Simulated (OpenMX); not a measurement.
# Bi2Te3 (Tellurobismuthite) (R-3m) in OpenMX: further runs

The runs below take Bi2Te3 (Tellurobismuthite) through band structure, single point, equation of state, with LDA.

Everything below comes from runs of OpenMX 3.8.5. Logs are shortened: lines on timing, memory, paths and dates and some standing lists are left out, and cuts for length are marked.

**Measured values to compare with.**

“Vacancy and Antisite-Induced Ferromagnetism in Liquid-Phase Exfoliated Bi2Te3”, 2024, arxiv:2412.10539 quotes, for a bulk crystal of Bi2Te3: band gap 0.17 eV.

The results are compared with them further down.

## Step 1: Starting point

The structure is trigonal, space group R-3m (No. 166). The conventional cell has a = 4.386 Å, b = 4.386 Å, c = 30.497 Å, α = 90.00°, β = 90.00°, γ = 120.00°. Bi (site symmetry 3m) has 6 Te at 3.07 to 3.25 Å as nearest neighbours. Around Te (site symmetry 3m) lie 3 Bi at 3.07 Å. Around Te (site symmetry -3m) lie 6 Bi at 3.25 Å.

## Step 2: Band structure, LDA

Bi2Te3.dat reads:

```
System.CurrrentDirectory             ./
System.Name                          Bi2Te3
DATA.PATH                            ./DFT_DATA13
level.of.stdout                      1
level.of.fileout                     0
Species.Number                       2
<Definition.of.Atomic.Species
  Bi  Bi8.0-s3p2d2f1         Bi_CA13
  Te  Te7.0-s3p2d2f1         Te_CA13
Definition.of.Atomic.Species>

Atoms.Number                         5
Atoms.SpeciesAndCoordinates.Unit     FRAC
<Atoms.SpeciesAndCoordinates
    1  Bi    0.6000000000    0.6000000000    0.6000000000   7.500  7.500
    2  Bi    0.4000000000    0.4000000000    0.4000000000   7.500  7.500
    3  Te    0.7905000000    0.7905000000    0.7905000000   8.000  8.000
    4  Te    0.2095000000    0.2095000000    0.2095000000   8.000  8.000
    5  Te    0.0000000000    0.0000000000    0.0000000000   8.000  8.000
Atoms.SpeciesAndCoordinates>

Atoms.UnitVectors.Unit               Ang
<Atoms.UnitVectors
     2.1930000000    1.2661291403   10.1656666667
    -2.1930000000    1.2661291403   10.1656666667
     0.0000000000   -2.5322582807   10.1656666667
Atoms.UnitVectors>

scf.XcType                           LDA
scf.SpinPolarization                 off
scf.ElectronicTemperature            580.226
scf.energycutoff                     500.0
scf.maxIter                          100
scf.EigenvalueSolver                 band
scf.Kgrid                            7 7 7
scf.Mixing.Type                      rmm-diisk
scf.Init.Mixing.Weight               0.05
scf.Min.Mixing.Weight                0.001
scf.Max.Mixing.Weight                0.3
scf.Mixing.History                   25
scf.Mixing.StartPulay                8
scf.criterion                        1.0e-8
scf.stress.tensor                    on
MD.Type                              nomd
Band.dispersion                      on
Band.Nkpath                          9
<Band.kpath
   10   0.000000  0.000000  0.000000    0.500000  0.000000  0.000000  G L
    6   0.500000  0.000000  0.000000    0.500000  0.177008 -0.177008  L B1
   11   0.822992  0.500000  0.177008    0.500000  0.500000  0.500000  B Z
    4   0.500000  0.500000  0.500000    0.000000  0.000000  0.000000  Z G
   11   0.000000  0.000000  0.000000    0.338504  0.000000 -0.338504  G X
    5   0.661496  0.338504  0.000000    0.500000  0.500000  0.000000  Q F
    4   0.500000  0.500000  0.000000    0.661496  0.661496  0.177008  F P1
    9   0.661496  0.661496  0.177008    0.500000  0.500000  0.500000  P1 Z
    4   0.500000  0.000000  0.000000    0.822992  0.338504  0.338504  L P
Band.kpath>
```

Potentials or basis: OpenMX 2013 LDA set, Bi8.0-s3p2d2f1, Te7.0-s3p2d2f1, grid cutoff 500 Ry.

Launch:

```bash
> openmx Bi2Te3.dat -nt 1 > Bi2Te3.std
```

Bi2Te3.out:

```text
Required cutoff energy (Ryd) for 3D-grids = 500.0000
      Used cutoff energy (Ryd) for 3D-grids = 486.3276, 486.3276, 486.3276
  Num. of grids of a-, b-, and c-axes = 50, 50, 50

  Num.Grid1.    50
  Num.Grid2.    50
  Num.Grid3.    50

  Cell_Volume =   1142.879015676353 (Bohr^3)
  GridVol     =      0.009143032125 (Bohr^3)
  Cell vectors (bohr) of the grid cell (gtv)
    gtv_a =  0.082883381859,  0.047852742826,  0.384206489826
    gtv_b = -0.082883381859,  0.047852742826,  0.384206489826
    gtv_c =  0.000000000000, -0.095705485657,  0.384206489826
    |gtv_a| =  0.395947176791
    |gtv_b| =  0.395947176791
    |gtv_c| =  0.395947176791

***********************************************************

***********************************************************
                  SCF history at MD= 1
***********************************************************

   SCF=   1  NormRD=  1.000000000000  Uele= -74.637006801159
   SCF=   2  NormRD=  0.490968800319  Uele= -74.707567914753
   SCF=   3  NormRD=  0.435505263420  Uele= -74.786040344415
   SCF=   4  NormRD=  0.241477627876  Uele= -75.121598049439
   SCF=   5  NormRD=  0.152475241712  Uele= -75.350242656971
   SCF=   6  NormRD=  0.100459759972  Uele= -75.497040193529
   SCF=   7  NormRD=  0.066897887317  Uele= -75.586687829311
   SCF=   8  NormRD=  0.045268667011  Uele= -75.641883055408
   SCF=   9  NormRD=  0.075406220572  Uele= -75.722341057702
   SCF=  10  NormRD=  0.005610598137  Uele= -75.730928679121
   SCF=  11  NormRD=  0.001757998765  Uele= -75.726503137301
   SCF=  12  NormRD=  0.000256323671  Uele= -75.727234625400
   SCF=  13  NormRD=  0.000092323246  Uele= -75.727340396196
   SCF=  14  NormRD=  0.000008851937  Uele= -75.727265786693
   SCF=  15  NormRD=  0.000002075977  Uele= -75.727272522419
   SCF=  16  NormRD=  0.000000518990  Uele= -75.727272005527
   SCF=  17  NormRD=  0.000000034375  Uele= -75.727271833122
   SCF=  18  NormRD=  0.000000002823  Uele= -75.727271839721

***********************************************************
        Total energy (Hartree) at MD = 1
***********************************************************

  Uele.        -75.727271839721

  Ukin.        267.716339922896
  UH0.       -3598.983668308942
  UH1.           0.010322029908
  Una.        -214.498933483504
  Unl.         -60.317897867992
  Uxc0.        -39.449311793171
  Uxc1.        -39.449311793171
  Ucore.      3236.723025660173
  Uhub.          0.000000000000
  Ucs.           0.000000000000
  Uzs.           0.000000000000
  Uzo.           0.000000000000
  Uef.           0.000000000000
  UvdW           0.000000000000
  Utot.       -448.249435633802

  Note:
[... 19 lines left out ...]
  (see also PRB 72, 045121(2005) for the energy contributions)

  Chemical potential (Hartree)      -0.165897750901

***********************************************************
           Eigenvalues (Hartree) of SCF KS-eq.
***********************************************************

   Chemical Potential (Hatree) =  -0.16589775090111
   Number of States            =  78.00000000000001
   Eigenvalues
              Up-spin           Down-spin

   kloop=0
   k1=  -0.42857 k2=  -0.42857 k3=  -0.42857

    1   -1.51424016186182  -1.51424016186182
    2   -1.51416801670136  -1.51416801670136
    3   -1.50917705611975  -1.50917705611975
    4   -1.50917704912960  -1.50917704912960
    5   -1.50913706155515  -1.50913706155515
    6   -1.50913705509941  -1.50913705509941
[... 37 lines left out ...]
   44   -0.10915881797127  -0.10915881797127
   45   -0.10698449633686  -0.10698449633686
   [... 85 higher levels ...]
[... 9 lines left out ...]
    6   -1.50913655716246  -1.50913655716246
[... 37 lines left out ...]
   44   -0.08279226979376  -0.08279226979376
   45   -0.06785776244881  -0.06785776244881
   [... 85 higher levels ...]

   [... 169 further k-points ...]

   kloop=171
   k1=   0.00000 k2=  -0.00000 k3=   0.00000

    1   -1.51424028620981  -1.51424028620981
    2   -1.51416906978574  -1.51416906978574
    3   -1.50917845142637  -1.50917845142637
    4   -1.50917844445494  -1.50917844445494
    5   -1.50913548439222  -1.50913548439222
    6   -1.50913547791783  -1.50913547791783
[... 37 lines left out ...]
   44   -0.09363246864950  -0.09363246864950
   45   -0.09363246110715  -0.09363246110715
   [... 85 higher levels ...]

***********************************************************
                   Mulliken populations
***********************************************************

  Total spin moment (muB)   0.000000000

                    Up spin      Down spin     Sum           Diff
      1   Bi      7.190588151  7.190588151  14.381176302   0.000000000
      2   Bi      7.190588150  7.190588150  14.381176300   0.000000000
      3   Te      8.172843040  8.172843040  16.345686080   0.000000000
      4   Te      8.172843041  8.172843041  16.345686082   0.000000000
      5   Te      8.273137618  8.273137618  16.546275236   0.000000000

 Sum of MulP: up   =    39.00000 down          =    39.00000
              total=    78.00000 ideal(neutral)=    78.00000

  Decomposed Mulliken populations

    1   Bi          Up spin      Down spin     Sum           Diff
            multiple
  s           0    0.943644447  0.943644447   1.887288893   0.000000000
   sum over m      0.943644447  0.943644447   1.887288893   0.000000000
  s           1    0.030435894  0.030435894   0.060871788   0.000000000
   sum over m      0.030435894  0.030435894   0.060871788   0.000000000
  s           2   -0.001752509 -0.001752509  -0.003505019   0.000000000
   sum over m     -0.001752509 -0.001752509  -0.003505019   0.000000000
   sum over m+mul  0.972327831  0.972327831   1.944655663   0.000000000
  px          0    0.341807222  0.341807222   0.683614445   0.000000000
  py          0    0.341807153  0.341807153   0.683614306   0.000000000
  pz          0    0.342728126  0.342728126   0.685456251   0.000000000
   sum over m      1.026342501  1.026342501   2.052685002   0.000000000
  px          1   -0.014146435 -0.014146435  -0.028292870   0.000000000
  py          1   -0.014146029 -0.014146029  -0.028292058   0.000000000
  pz          1   -0.015873649 -0.015873649  -0.031747299   0.000000000
   sum over m     -0.044166113 -0.044166113  -0.088332226   0.000000000
   sum over m+mul  0.982176388  0.982176388   1.964352776   0.000000000
  d3z^2-r^2   0    1.000214449  1.000214449   2.000428898   0.000000000
  dx^2-y^2    0    1.000202457  1.000202457   2.000404914   0.000000000
  dxy         0    1.000202466  1.000202466   2.000404932   0.000000000
  dxz         0    0.999306804  0.999306804   1.998613607   0.000000000
  dyz         0    0.999306808  0.999306808   1.998613616   0.000000000
   sum over m      4.999232984  4.999232984   9.998465968   0.000000000
  d3z^2-r^2   1    0.026700205  0.026700205   0.053400410   0.000000000
  dx^2-y^2    1    0.031737359  0.031737359   0.063474719   0.000000000
  dxy         1    0.031737226  0.031737226   0.063474452   0.000000000
  dxz         1    0.033588780  0.033588780   0.067177560   0.000000000
  dyz         1    0.033588739  0.033588739   0.067177478   0.000000000
   sum over m      0.157352309  0.157352309   0.314704619   0.000000000
   sum over m+mul  5.156585293  5.156585293  10.313170587   0.000000000
  f5z^2-3r^2  0    0.007537479  0.007537479   0.015074957   0.000000000
  f5xz^2-xr^2 0    0.012072388  0.012072388   0.024144776   0.000000000
  f5yz^2-yr^2 0    0.012072470  0.012072470   0.024144940   0.000000000
  fzx^2-zy^2  0    0.016180270  0.016180270   0.032360541   0.000000000
  fxyz        0    0.016180288  0.016180288   0.032360577   0.000000000
  fx^3-3*xy^2 0    0.008351696  0.008351696   0.016703392   0.000000000
  f3yx^2-y^3  0    0.007104047  0.007104047   0.014208093   0.000000000
   sum over m      0.079498638  0.079498638   0.158997277   0.000000000
   sum over m+mul  0.079498638  0.079498638   0.158997277   0.000000000

    2   Bi          Up spin      Down spin     Sum           Diff
            multiple
  s           0    0.943644447  0.943644447   1.887288893   0.000000000
   sum over m      0.943644447  0.943644447   1.887288893   0.000000000
  s           1    0.030435894  0.030435894   0.060871788   0.000000000
   sum over m      0.030435894  0.030435894   0.060871788   0.000000000
  s           2   -0.001752509 -0.001752509  -0.003505019   0.000000000
   sum over m     -0.001752509 -0.001752509  -0.003505019   0.000000000
   sum over m+mul  0.972327831  0.972327831   1.944655662   0.000000000
  px          0    0.341807222  0.341807222   0.683614444   0.000000000
  py          0    0.341807153  0.341807153   0.683614306   0.000000000
  pz          0    0.342728125  0.342728125   0.685456251   0.000000000
   sum over m      1.026342500  1.026342500   2.052685001   0.000000000
  px          1   -0.014146435 -0.014146435  -0.028292870   0.000000000
  py          1   -0.014146029 -0.014146029  -0.028292058   0.000000000
[... 108 lines left out ...]
    5   Te          Up spin      Down spin     Sum           Diff
            multiple
  s           0    0.975668403  0.975668403   1.951336806   0.000000000
   sum over m      0.975668403  0.975668403   1.951336806   0.000000000
  s           1   -0.001556597 -0.001556597  -0.003113194   0.000000000
   sum over m     -0.001556597 -0.001556597  -0.003113194   0.000000000
  s           2   -0.008037550 -0.008037550  -0.016075101   0.000000000
   sum over m     -0.008037550 -0.008037550  -0.016075101   0.000000000
   sum over m+mul  0.966074256  0.966074256   1.932148511   0.000000000
  px          0    0.715583867  0.715583867   1.431167735   0.000000000
  py          0    0.715583864  0.715583864   1.431167727   0.000000000
  pz          0    0.675798883  0.675798883   1.351597766   0.000000000
   sum over m      2.106966614  2.106966614   4.213933228   0.000000000
  px          1   -0.001154091 -0.001154091  -0.002308182   0.000000000
  py          1   -0.001154091 -0.001154091  -0.002308183   0.000000000
  pz          1   -0.002384442 -0.002384442  -0.004768884   0.000000000
   sum over m     -0.004692625 -0.004692625  -0.009385249   0.000000000
   sum over m+mul  2.102273990  2.102273990   4.204547979   0.000000000
  d3z^2-r^2   0    1.001055442  1.001055442   2.002110884   0.000000000
  dx^2-y^2    0    1.000534535  1.000534535   2.001069070   0.000000000
  dxy         0    1.000534534  1.000534534   2.001069067   0.000000000
  dxz         0    1.000389971  1.000389971   2.000779942   0.000000000
  dyz         0    1.000389972  1.000389972   2.000779944   0.000000000
   sum over m      5.002904454  5.002904454  10.005808908   0.000000000
  d3z^2-r^2   1    0.024636983  0.024636983   0.049273966   0.000000000
  dx^2-y^2    1    0.031593655  0.031593655   0.063187311   0.000000000
  dxy         1    0.031593695  0.031593695   0.063187390   0.000000000
  dxz         1    0.039361596  0.039361596   0.078723192   0.000000000
  dyz         1    0.039361599  0.039361599   0.078723198   0.000000000
   sum over m      0.166547529  0.166547529   0.333095058   0.000000000
   sum over m+mul  5.169451983  5.169451983  10.338903966   0.000000000
  f5z^2-3r^2  0    0.006129951  0.006129951   0.012259901   0.000000000
  f5xz^2-xr^2 0    0.002727069  0.002727069   0.005454138   0.000000000
  f5yz^2-yr^2 0    0.002727069  0.002727069   0.005454139   0.000000000
  fzx^2-zy^2  0    0.008513135  0.008513135   0.017026269   0.000000000
  fxyz        0    0.008513147  0.008513147   0.017026293   0.000000000
  fx^3-3*xy^2 0    0.001076506  0.001076506   0.002153012   0.000000000
  f3yx^2-y^3  0    0.005650514  0.005650514   0.011301027   0.000000000
   sum over m      0.035337390  0.035337390   0.070674779   0.000000000
   sum over m+mul  0.035337390  0.035337390   0.070674779   0.000000000

***********************************************************
       xyz-coordinates (Ang) and forces (Hartree/Bohr)
***********************************************************

<coordinates.forces
  5
    1    Bi    -0.00000  -0.00000  18.29820   0.000000005112 -0.000141391943  0.001357746080
    2    Bi     0.00000  -0.00000  12.19880  -0.000000005130  0.000141391943 -0.001357745851
    3    Te    -0.00000  -0.00000  24.10788   0.000000007366 -0.000052274933  0.000973497757
    4    Te    -0.00000  -0.00000   6.38912  -0.000000007355  0.000052274933 -0.000973497969
    5    Te     0.00000   0.00000   0.00000   0.000000000007  0.000000000000  0.000000000038
coordinates.forces>

***********************************************************
       Fractional coordinates of the final structure
***********************************************************

     1     Bi     0.60000000000000   0.60000000000000   0.60000000000000
     2     Bi     0.40000000000000   0.40000000000000   0.40000000000000
     3     Te     0.79050000000000   0.79050000000000   0.79050000000000
     4     Te     0.20950000000000   0.20950000000000   0.20950000000000
     5     Te     0.00000000000000   0.00000000000000   0.00000000000000
```

Wall time 5.2 min (1 thread of Arm Neoverse V1, shared host); peak memory 1.1 GiB.

What came out:

* Free energy: -12197.4889 eV
* Pressure: -0.3 GPa
* Largest force: 0.070 eV/Å
* Band gap on the k mesh: 0.17 eV, direct
* Band gap along the path: 0.17 eV, direct
* Mulliken charges: Bi +0.62; Te -0.35, -0.55 e

Forces on the atoms (eV/Å):
```
Bi   0.000 -0.007  0.070
Bi   0.000  0.007 -0.070
Te   0.000 -0.003  0.050
Te   0.000  0.003 -0.050
Te   0.000  0.000  0.000
```

Levels at the corners of the path, in eV from the valence-band top:
| point | band 36 | band 37 | band 38 | band 39 | band 40 | band 41 | band 42 | band 43 |
| --- | --- | --- | --- | --- | --- | --- | --- | --- |
| Γ | -1.72 | -0.85 | -0.85 | 0.00 | 0.17 | 0.60 | 0.60 | 1.94 |
| L | -2.94 | -2.41 | -0.91 | -0.50 | 0.48 | 1.01 | 2.70 | 2.80 |
| B1|B | -2.60 | -1.95 | -0.97 | -0.77 | 1.14 | 1.38 | 2.45 | 3.17 |
| Z | -1.44 | -1.14 | -1.14 | -0.50 | 0.80 | 1.09 | 1.09 | 1.59 |
| Γ | -1.72 | -0.85 | -0.85 | 0.00 | 0.17 | 0.60 | 0.60 | 1.94 |
| X|Q | -3.01 | -1.63 | -1.38 | -0.64 | 1.01 | 1.94 | 1.99 | 3.55 |
| F | -2.01 | -1.87 | -1.54 | -0.94 | 0.80 | 1.51 | 1.99 | 2.59 |
| P1 | -2.49 | -1.35 | -1.35 | -1.22 | 1.13 | 1.28 | 1.63 | 2.61 |
| Z|L | -1.44 | -1.14 | -1.14 | -0.50 | 0.80 | 1.09 | 1.09 | 1.59 |
| P | -2.49 | -1.35 | -1.35 | -1.22 | 1.13 | 1.28 | 1.63 | 2.61 |

Caveat: the basis has few d functions beyond the semicore shells, which can make volumes several per cent too large; Mulliken charges move with the basis; spin-orbit coupling is left out, which as a rule narrows the gap of such compounds by several tenths of an eV; the basis of atomic orbitals isn't converged, which shifts pressures, moduli and gaps.

## Step 3: Single point, LDA, 33.87 Å³/atom

Bi2Te3.dat: that of step 2 with these lines changed.

```diff
@@ -42,16 +42,2 @@
 scf.criterion                        1.0e-8
-scf.stress.tensor                    on
 MD.Type                              nomd
-Band.dispersion                      on
-Band.Nkpath                          9
-<Band.kpath
-   10   0.000000  0.000000  0.000000    0.500000  0.000000  0.000000  G L
-    6   0.500000  0.000000  0.000000    0.500000  0.177008 -0.177008  L B1
-   11   0.822992  0.500000  0.177008    0.500000  0.500000  0.500000  B Z
-    4   0.500000  0.500000  0.500000    0.000000  0.000000  0.000000  Z G
-   11   0.000000  0.000000  0.000000    0.338504  0.000000 -0.338504  G X
-    5   0.661496  0.338504  0.000000    0.500000  0.500000  0.000000  Q F
-    4   0.500000  0.500000  0.000000    0.661496  0.661496  0.177008  F P1
-    9   0.661496  0.661496  0.177008    0.500000  0.500000  0.500000  P1 Z
-    4   0.500000  0.000000  0.000000    0.822992  0.338504  0.338504  L P
-Band.kpath>
```

Potentials or basis: OpenMX 2013 LDA set, Bi8.0-s3p2d2f1, Te7.0-s3p2d2f1, fixed grid of 50 × 50 × 50 points.

Launch:

```bash
> openmx Bi2Te3.dat -nt 1 > Bi2Te3.std
```

Run time: 4.9 min. Hardware: 1 thread of Arm Neoverse V1, shared host; peak memory 1.1 GiB.

It converged, with:

* Free energy: -12197.4889 eV
* Largest force: 0.070 eV/Å
* Band gap on the k mesh: 0.17 eV, direct
* Mulliken charges: Bi +0.62; Te -0.35, -0.55 e

Caveat: the basis has few d functions beyond the semicore shells, which can make volumes several per cent too large; Mulliken charges move with the basis; spin-orbit coupling is left out, which as a rule narrows the gap of such compounds by several tenths of an eV; an odd mesh through Γ misses points on the zone boundary, where band edges often lie; the basis of atomic orbitals isn't converged, which shifts pressures, moduli and gaps.

## Step 4: Single point, LDA, 33.19 Å³/atom (volume scaled by 0.98)

Bi2Te3.dat: that of step 3 with these lines changed.

```diff
@@ -23,5 +23,5 @@
 <Atoms.UnitVectors
-     2.1930000000    1.2661291403   10.1656666667
-    -2.1930000000    1.2661291403   10.1656666667
-     0.0000000000   -2.5322582807   10.1656666667
+     2.1782814357    1.2576313732   10.0974386602
+    -2.1782814357    1.2576313732   10.0974386602
+     0.0000000000   -2.5152627466   10.0974386602
 Atoms.UnitVectors>
@@ -31,3 +31,2 @@
 scf.ElectronicTemperature            580.226
-scf.energycutoff                     500.0
 scf.maxIter                          100
@@ -43 +42,3 @@
 MD.Type                              nomd
+scf.Ngrid                            50 50 50
+scf.energycutoff                     500.0
```

Launch:

```bash
> openmx Bi2Te3.dat -nt 1 > Bi2Te3.std
```

It took 4.9 min on 1 thread of Arm Neoverse V1, shared host; peak memory 1.1 GiB.

Results (log left out):

```
Free energy            : -12197.4837 eV
Largest force          : 0.238 eV/Å
Band gap on the k mesh : 0.16 eV, direct
Mulliken charges       : Bi +0.61; Te -0.34, -0.54 e
```

Caveat: the basis has few d functions beyond the semicore shells, which can make volumes several per cent too large; Mulliken charges move with the basis; spin-orbit coupling is left out, which as a rule narrows the gap of such compounds by several tenths of an eV; an odd mesh through Γ misses points on the zone boundary, where band edges often lie; the basis of atomic orbitals isn't converged, which shifts pressures, moduli and gaps.

[end of part 1 of 2]
